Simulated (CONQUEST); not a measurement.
# SnTe (Fm-3m) in CONQUEST: equation of state

How stiff is SnTe in PBEsol, and what volume does it want? The cell is scaled to several volumes.

Program: CONQUEST 1.3. These are calculated values, not measurements. Logs are shortened: lines on timing, memory, paths and dates and some standing lists are left out, and cuts for length are marked.

## (1) The structure

The structure is cubic, space group Fm-3m (No. 225). Conventional cell: a = 6.302 Å, b = 6.302 Å, c = 6.302 Å, α = 90.00°, β = 90.00°, γ = 90.00°. Te (site symmetry m-3m) has 6 Sn at 3.15 Å as nearest neighbours. Sn (site symmetry m-3m) has 6 Te at 3.15 Å as nearest neighbours.

## (2) Equation of state, PBEsol, 29.40 Å³/atom (volume scaled by 0.94)

Contents of Conquest_input:

```
IO.Title SnTe
IO.Coordinates coords.dat
IO.FractionalAtomicCoords T
IO.Iprint 2
IO.Iprint_init 1
General.NumberOfSpecies 2
General.PseudopotentialType hamann
AtomMove.TypeOfRun static
AtomMove.FullStress T
Grid.PointsAlongX 48
Grid.PointsAlongY 48
Grid.PointsAlongZ 60
DM.SolutionMethod diagon
Diag.MPMesh T
Diag.GammaCentred T
Diag.MPMeshX 6
Diag.MPMeshY 6
Diag.MPMeshZ 4
Diag.kT 0.00183747
minE.SCTolerance 1e-6
SC.MaxIters 100
IO.AtomChargeOutput T
%block ChemicalSpeciesLabel
1 127.600 Te
2 118.710 Sn
%endblock
```

Contents of coords.dat:

```
    8.2486753546     0.0000000000     0.0000000000
    0.0000000000     8.2486753546     0.0000000000
    0.0000000000     0.0000000000    11.6653885581
4
  0.0000000000   0.0000000000   0.5000000000 1 T T T
  0.5000000000   0.5000000000   0.0000000000 1 T T T
  0.0000000000   0.0000000000   0.0000000000 2 T T T
  0.5000000000   0.5000000000   0.5000000000 2 T T T
```

Potentials or basis: PseudoDojo NC PBEsol, DZP, grid of 48 × 48 × 60 points.

Run with:

```bash
$ OMP_NUM_THREADS=1 Conquest
```

The program printed:

```text
Simulation cell dimensions:     8.2487 a0 x     8.2487 a0 x    11.6654 a0

      Atomic coordinates (a0)
         Atom         X         Y         Z  Species
            1    0.0000    0.0000    5.8327        1
            2    4.1243    4.1243    0.0000        1
            3    0.0000    0.0000    0.0000        2
            4    4.1243    4.1243    5.8327        2

         Monkhorst-Pack mesh:   6 x   6 x   4 gamma-centred
        This calculation includes non-local pseudopotentials,
         with a maximum core radius of      7.49378415

    Job title: SnTe
    Job to be run: static calculation

[... 5 lines left out ...]
      Using Fermi-Dirac smearing

    Integration grid size:     48 x   48 x   60

    Integration grid spacing:  0.172 a0 x 0.172 a0 x 0.194 a0

    Number of species:  2
    --------------------------------------------------------
    |   #  mass (au)  Charge (e)  SF Rad (a0)  NSF  Label  |
    --------------------------------------------------------
    |   1    127.600      16.000        7.194   18  Te     |
    |   2    118.710      14.000        7.777   18  Sn     |
    --------------------------------------------------------
          SCF tolerance:                 0.00000100
          SCF iterations:               100

    LibXC version:  6. 2. 2
    Using the GGA functional Perdew, Burke & Ernzerhof SOL
    Using the GGA functional Perdew, Burke & Ernzerhof SOL

           radial cut-off to be used is taken to be max PAO cut-off radius for this species:    6.869827

           greatest ang. mom. for making density from PAOs:  2

           radial cut-off to be used is taken to be max PAO cut-off radius for this species:    7.493784

           greatest ang. mom. for making density from PAOs:  2
    Minimum blocs/proc is     2160. Maximum blocs/proc is     2160
    set_atom_dens: In set_atomic_density, electrons :      60.000000000000
 matrix_size & matrix_size_padH =           72          72

    Screened ion int: energy:    -274.285047041292 Ha

    new_SC_potl: Starting.  Tolerance:  0.10000E-05

    PulayMixSC: Starting Pulay mixing, A_up =  0.500 A_dn =  0.500
    PulayMixSC: Spin non-polarised calculation.
          Harris-Foulkes Energy            :      -366.619239294072486 Ha
          GroundState Energy (E-(1/2)TS)   :      -366.619268371025271 Ha
          Free Energy (E-TS)               :      -366.619297447978113 Ha
          DFT Total Energy                 :      -366.605264686346857 Ha
          Total number of electrons        :        59.999999999997456
    PulayMixSC: Pulay iteration     1 residual:              0.80742E-03
          Harris-Foulkes Energy            :      -366.611489677007626 Ha
          GroundState Energy (E-(1/2)TS)   :      -366.611541972808084 Ha
          Free Energy (E-TS)               :      -366.611594268608599 Ha
          DFT Total Energy                 :      -366.610730680564131 Ha
          Total number of electrons        :        60.000036072725756
    PulayMixSC: Pulay iteration     2 residual:              0.24235E-03
          Harris-Foulkes Energy            :      -366.611006405311628 Ha
          GroundState Energy (E-(1/2)TS)   :      -366.611059032703736 Ha
          Free Energy (E-TS)               :      -366.611111660095844 Ha
          DFT Total Energy                 :      -366.610977163070856 Ha
          Total number of electrons        :        60.000057099591011
    PulayMixSC: Pulay iteration     3 residual:              0.69109E-04
          Harris-Foulkes Energy            :      -366.610987282364135 Ha
          GroundState Energy (E-(1/2)TS)   :      -366.611041843605278 Ha
          Free Energy (E-TS)               :      -366.611096404846421 Ha
          DFT Total Energy                 :      -366.610987619285595 Ha
          Total number of electrons        :        60.000066276513408
    PulayMixSC: Pulay iteration     4 residual:              0.23636E-04
          Harris-Foulkes Energy            :      -366.610987510779239 Ha
          GroundState Energy (E-(1/2)TS)   :      -366.611042087555745 Ha
          Free Energy (E-TS)               :      -366.611096664332251 Ha
          DFT Total Energy                 :      -366.610987495547704 Ha
          Total number of electrons        :        60.000073040529578
    PulayMixSC: Pulay iteration     5 residual:              0.20798E-05
          Harris-Foulkes Energy            :      -366.610987705304069 Ha
          GroundState Energy (E-(1/2)TS)   :      -366.611042300154793 Ha
          Free Energy (E-TS)               :      -366.611096895005460 Ha
          DFT Total Energy                 :      -366.610987704203410 Ha
          Total number of electrons        :        60.000071688052572
    PulayMixSC: Pulay iteration     6 residual:              0.27181E-06
    PulayMixSC: Reached SCF tolerance of  0.27181E-06 after      6 iterations
      | Number of electrons      =        60.000072
      |* band energy as 2Tr[K.H] =       -56.069483416123489 Ha
      |  screened ion-ion energy =      -274.285047041291989 Ha
      |  Ha correction           =         1.031328928535108 Ha
      |  XC correction           =       -37.287785541122567 Ha
      | GS Energy as E-(1/2)TS   =      -366.611042300154793 Ha
      | Free Energy as E-TS      =      -366.611096895005460 Ha
      |* Harris-Foulkes energy   =      -366.610987705304069 Ha
      |* DFT total energy        =      -366.610987704203410 Ha
      |  estimated accuracy      =        -0.000000001100659 Ha

    force: Forces on atoms (Ha/a0)
    force:  Atom   X              Y              Z
    force:     1  -0.0000000000  -0.0000000000   0.0000000000
    force:     2  -0.0000000000  -0.0000000000  -0.0000000000
    force:     3  -0.0000000000   0.0000000000   0.0000000000
    force:     4  -0.0000000000  -0.0000000000   0.0000000000

    force: Maximum force :        0.00000000(Ha/a0) on atom         2 in z direction
    force: Force Residual:        0.00000000 Ha/a0
    force: Total stress:         -3.30349757     0.00000000    -0.00000000 GPa
                             0.00000000    -3.30349757     0.00000000
                            -0.00000000     0.00000000    -3.89529728
    force: Average pressure:      3.50076414 GPa

    force: Finished force
    get_E_and_F: Change in energy during last step of electronic optimisation: -0.19452E-06

    BIBLIOGRAPHY: Please consider citing the following references in the conquest.bib file

    CONQUEST:         Bowler2002pt, Miyazaki2004, Nakata2020
    Basis:            Bowler2019
    DM:               Bowler:2006xr
    Pseudopotentials: Hamann2013, Bowler2019
    XC references from LibXC:
```

It took 77 s on 1 thread of AMD EPYC 7R43 (Zen 3), shared host; peak memory 0.86 GiB.

What came out:

```yaml
Free_energy: -9975.9962 eV
Pressure: 3.5 GPa
Band_gap_on_the_k_mesh: 0.24 eV
Mulliken_charges: Te -0.23; Sn +0.23 e
```

Caveat: Mulliken charges move with the basis; spin-orbit coupling is left out, which moves the levels of the heavy elements; the basis of atomic orbitals isn't converged, which shifts pressures, moduli and gaps; the run breaks the cell's symmetry a little.

## (3) Equation of state, PBEsol, 30.03 Å³/atom (volume scaled by 0.96)

Conquest_input is that of step 2.

Contents of coords.dat:

```
    8.3067665316     0.0000000000     0.0000000000
    0.0000000000     8.3067665316     0.0000000000
    0.0000000000     0.0000000000    11.7475418885
4
  0.0000000000   0.0000000000   0.5000000000 1 T T T
  0.5000000000   0.5000000000   0.0000000000 1 T T T
  0.0000000000   0.0000000000   0.0000000000 2 T T T
  0.5000000000   0.5000000000   0.5000000000 2 T T T
```

Potentials or basis: PseudoDojo NC PBEsol, DZP, grid of 48 × 48 × 60 points.

Run with:

```bash
$ OMP_NUM_THREADS=1 Conquest
```

The program printed:

```text
Simulation cell dimensions:     8.3068 a0 x     8.3068 a0 x    11.7475 a0

      Atomic coordinates (a0)
         Atom         X         Y         Z  Species
            1    0.0000    0.0000    5.8738        1
            2    4.1534    4.1534    0.0000        1
            3    0.0000    0.0000    0.0000        2
            4    4.1534    4.1534    5.8738        2

         Monkhorst-Pack mesh:   6 x   6 x   4 gamma-centred
        This calculation includes non-local pseudopotentials,
         with a maximum core radius of      7.49378415

    Job title: SnTe
    Job to be run: static calculation

[... 5 lines left out ...]
      Using Fermi-Dirac smearing

    Integration grid size:     48 x   48 x   60

    Integration grid spacing:  0.173 a0 x 0.173 a0 x 0.196 a0

    Number of species:  2
    --------------------------------------------------------
    |   #  mass (au)  Charge (e)  SF Rad (a0)  NSF  Label  |
[... 62 lines left out ...]
          Total number of electrons        :        60.000100712989500
    PulayMixSC: Pulay iteration     6 residual:              0.31985E-06
    PulayMixSC: Reached SCF tolerance of  0.31985E-06 after      6 iterations
      | Number of electrons      =        60.000101
      |* band energy as 2Tr[K.H] =       -56.053920073869222 Ha
      |  screened ion-ion energy =      -274.327244122553452 Ha
      |  Ha correction           =         1.064872155930080 Ha
      |  XC correction           =       -37.296347301652268 Ha
      | GS Energy as E-(1/2)TS   =      -366.612696604477605 Ha
      | Free Energy as E-TS      =      -366.612752477135473 Ha
      |* Harris-Foulkes energy   =      -366.612640731819738 Ha
      |* DFT total energy        =      -366.612640730214366 Ha
      |  estimated accuracy      =        -0.000000001605372 Ha

    force: Forces on atoms (Ha/a0)
    force:  Atom   X              Y              Z
    force:     1  -0.0000000000   0.0000000000  -0.0000000000
    force:     2  -0.0000000000   0.0000000000   0.0000000000
    force:     3  -0.0000000000   0.0000000000   0.0000000000
    force:     4  -0.0000000000  -0.0000000000   0.0000000000

    force: Maximum force :        0.00000000(Ha/a0) on atom         2 in z direction
    force: Force Residual:        0.00000000 Ha/a0
    force: Total stress:         -2.10913569     0.00000000     0.00000000 GPa
                             0.00000000    -2.10913569     0.00000000
                             0.00000000    -0.00000000    -2.31678833
    force: Average pressure:      2.17835324 GPa

    force: Finished force
    get_E_and_F: Change in energy during last step of electronic optimisation:  0.47223E-07

    BIBLIOGRAPHY: Please consider citing the following references in the conquest.bib file

    CONQUEST:         Bowler2002pt, Miyazaki2004, Nakata2020
    Basis:            Bowler2019
    DM:               Bowler:2006xr
    Pseudopotentials: Hamann2013, Bowler2019
    XC references from LibXC:
```

Run time: 72 s. Hardware: 1 thread of AMD EPYC 7R43 (Zen 3), shared host; peak memory 0.86 GiB.

What came out:

```yaml
Free_energy: -9976.0412 eV
Pressure: 2.2 GPa
Band_gap_on_the_k_mesh: 0.20 eV
Mulliken_charges: Te -0.23; Sn +0.23 e
```

Caveat: Mulliken charges move with the basis; spin-orbit coupling is left out, which moves the levels of the heavy elements; the basis of atomic orbitals isn't converged, which shifts pressures, moduli and gaps; the run breaks the cell's symmetry a little.

## (4) Equation of state, PBEsol, 30.66 Å³/atom (volume scaled by 0.98)

Conquest_input is that of step 3.

Contents of coords.dat:

```
    8.3640563870     0.0000000000     0.0000000000
    0.0000000000     8.3640563870     0.0000000000
    0.0000000000     0.0000000000    11.8285619789
4
  0.0000000000   0.0000000000   0.5000000000 1 T T T
  0.5000000000   0.5000000000   0.0000000000 1 T T T
  0.0000000000   0.0000000000   0.0000000000 2 T T T
  0.5000000000   0.5000000000   0.5000000000 2 T T T
```

Run with:

```bash
$ OMP_NUM_THREADS=1 Conquest
```

Wall time 70 s (1 thread of AMD EPYC 7R43 (Zen 3), shared host); peak memory 0.84 GiB.

It converged, with:

```
Free energy            : -9976.0649 eV
Pressure               : 0.9 GPa
Band gap on the k mesh : 0.14 eV
Mulliken charges       : Te -0.23; Sn +0.23 e
```

Caveat: Mulliken charges move with the basis; spin-orbit coupling is left out, which moves the levels of the heavy elements; the basis of atomic orbitals isn't converged, which shifts pressures, moduli and gaps; the run breaks the cell's symmetry a little.

## (5) Equation of state, PBEsol, 31.28 Å³/atom

Conquest_input is that of step 4.

Contents of coords.dat:

```
    8.4205719959     0.0000000000     0.0000000000
    0.0000000000     8.4205719959     0.0000000000
    0.0000000000     0.0000000000    11.9084871196
4
  0.0000000000   0.0000000000   0.5000000000 1 T T T
  0.5000000000   0.5000000000   0.0000000000 1 T T T
  0.0000000000   0.0000000000   0.0000000000 2 T T T
  0.5000000000   0.5000000000   0.5000000000 2 T T T
```

Run with:

```bash
$ OMP_NUM_THREADS=1 Conquest
```

Wall time 69 s (1 thread of AMD EPYC 7R43 (Zen 3), shared host); peak memory 0.8 GiB.

Results (log left out):

```yaml
Free_energy: -9976.0727 eV
Pressure: 0.2 GPa
Band_gap_on_the_k_mesh: 0.08 eV
Mulliken_charges: Te -0.23; Sn +0.23 e
```

Caveat: Mulliken charges move with the basis; spin-orbit coupling is left out, which moves the levels of the heavy elements; the basis of atomic orbitals isn't converged, which shifts pressures, moduli and gaps; the run breaks the cell's symmetry a little.

## (6) Equation of state, PBEsol, 31.91 Å³/atom (volume scaled by 1.02)

Conquest_input is that of step 5.

Contents of coords.dat:

```
    8.4763389985     0.0000000000     0.0000000000
    0.0000000000     8.4763389985     0.0000000000
    0.0000000000     0.0000000000    11.9873535710
4
  0.0000000000   0.0000000000   0.5000000000 1 T T T
  0.5000000000   0.5000000000   0.0000000000 1 T T T
  0.0000000000   0.0000000000   0.0000000000 2 T T T
  0.5000000000   0.5000000000   0.5000000000 2 T T T
```

Potentials or basis: PseudoDojo NC PBEsol, DZP, grid of 48 × 48 × 60 points.

Run with:

```bash
$ OMP_NUM_THREADS=1 Conquest
```

It took 71 s on 1 thread of AMD EPYC 7R43 (Zen 3), shared host; peak memory 0.8 GiB.

It converged, with:

- Free energy: -9976.0675 eV
- Pressure: -0.8 GPa
- Band gap on the k mesh: none (metal or under the smearing width)
- Mulliken charges: Te -0.23; Sn +0.23 e

Caveat: Mulliken charges move with the basis; the basis of atomic orbitals isn't converged, which shifts pressures, moduli and gaps; the run breaks the cell's symmetry a little.

## (7) Equation of state, PBEsol, 32.53 Å³/atom (volume scaled by 1.04)

Conquest_input is that of step 6.

Contents of coords.dat:

```
    8.5313817031     0.0000000000     0.0000000000
    0.0000000000     8.5313817031     0.0000000000
    0.0000000000     0.0000000000    12.0651957105
4
  0.0000000000   0.0000000000   0.5000000000 1 T T T
  0.5000000000   0.5000000000   0.0000000000 1 T T T
  0.0000000000   0.0000000000   0.0000000000 2 T T T
  0.5000000000   0.5000000000   0.5000000000 2 T T T
```

Run with:

```bash
$ OMP_NUM_THREADS=1 Conquest
```

Run time: 61 s. Hardware: 1 thread of AMD EPYC 7R43 (Zen 3), shared host; peak memory 0.8 GiB.

It converged, with:

```yaml
Free_energy: -9976.0495 eV
Pressure: -1.5 GPa
Band_gap_on_the_k_mesh: none (metal or under the smearing width)
Mulliken_charges: Te -0.23; Sn +0.23 e
```

Caveat: Mulliken charges move with the basis; the basis of atomic orbitals isn't converged, which shifts pressures, moduli and gaps; the run breaks the cell's symmetry a little.

## (8) Equation of state, PBEsol, 33.16 Å³/atom (volume scaled by 1.06)

Conquest_input is that of step 7.

Contents of coords.dat:

```
    8.5857231791     0.0000000000     0.0000000000
    0.0000000000     8.5857231791     0.0000000000
    0.0000000000     0.0000000000    12.1420461628
4
  0.0000000000   0.0000000000   0.5000000000 1 T T T
  0.5000000000   0.5000000000   0.0000000000 1 T T T
  0.0000000000   0.0000000000   0.0000000000 2 T T T
  0.5000000000   0.5000000000   0.5000000000 2 T T T
```

Run with:

```bash
$ OMP_NUM_THREADS=1 Conquest
```

Run time: 64 s. Hardware: 1 thread of AMD EPYC 7R43 (Zen 3), shared host; peak memory 0.78 GiB.

It converged, with:

- Free energy: -9976.0184 eV
- Pressure: -2.4 GPa
- Band gap on the k mesh: 0.08 eV
- Mulliken charges: Te -0.23; Sn +0.23 e

Caveat: Mulliken charges move with the basis; spin-orbit coupling is left out, which moves the levels of the heavy elements; the basis of atomic orbitals isn't converged, which shifts pressures, moduli and gaps.

## (9) Equation of state, PBEsol

Potentials or basis: PseudoDojo NC PBEsol, DZP, grid of 48 × 48 × 60 points.

No new run: the results of the series are fitted here.

Results:

```yaml
Equilibrium_volume: 31.32 Å³/atom
Bulk_modulus: 46 GPa
Pressure_derivative_of_the_bulk_modulus: "5.6 (rough: it moves with the points fitted)"
```

Energy against volume, from the lowest point:
```tsv
volume (Å³/atom)	energy (meV/atom)
29.404	19.13
30.030	7.87
30.656	1.96
31.281	0.00
31.907	1.29
32.532	5.80
33.158	13.58
```

Caveat: the DZP basis gives volumes some 2 % larger than converged bases do, and moduli off by several per cent; the basis of atomic orbitals isn't converged, which shifts pressures, moduli and gaps.
